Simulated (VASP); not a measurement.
Wanted: the native input for a VASP 6.6.1 run.

| Item | Value |
| --- | --- |
| Task | single point |
| Functional | PBE |
| Potentials or basis | VASP PAW PBE potentials, release 64 (Au, In_d) |
| Cutoff | 520 eV |
| k mesh | 7 × 7 × 7 |
| Occupations | gaussian, width 0.027 eV |
| Spin | no spin polarisation |
| Further INCAR settings | ALGO = Normal; EDIFF = 1e-07; NBANDS = 26 |

The structure of In2Au lies in POSCAR:

```
In2Au
1.0
    0.0000000000      3.2510000000      3.2510000000
    3.2510000000      0.0000000000      3.2510000000
    3.2510000000      3.2510000000      0.0000000000
Au In
1 2
Direct
    0.0000000000      0.0000000000      0.0000000000
    0.7500000000      0.7500000000      0.7500000000
    0.2500000000      0.2500000000      0.2500000000
```

The input as run:

INCAR

```
PREC     = Accurate       # precision mode
ENCUT    = 520            # plane-wave cutoff, eV
EDIFF    = 1E-7           # SCF threshold, eV
ISMEAR   = 0              # smearing method
SIGMA    = 0.027000000000000003 # smearing width, eV
LREAL    = F              # projectors in reciprocal space
LASPH    = T              # aspherical terms in the spheres
NELM     = 100            # most SCF steps
ALGO     = Normal         # electronic algorithm
ISIF     = 2              # what is computed and relaxed
LWAVE    = F              # write WAVECAR
LCHARG   = F              # write CHGCAR
GGA      = PE             # functional
NBANDS   = 26             # bands
```

KPOINTS

```
regular mesh
0
Gamma
  7 7 7
```

Potentials or basis: VASP PAW PBE potentials, release 64 (Au, In_d).

The run is started by

```bash
$ cat potpaw_PBE.64/Au/POTCAR potpaw_PBE.64/In_d/POTCAR > POTCAR
$ mpirun -np 1 vasp_std > vasp.out
```

Results of the run:

The pressure is 5.7 GPa and the band gap on the k mesh is none (metal or under the smearing width).

Wall time 48 s on 1 thread of Intel(R) Xeon(R) Platinum 8259CL CPU @ 2.50GHz (Skylake/Cascade Lake) (shared host), peak memory 0.22 GiB.
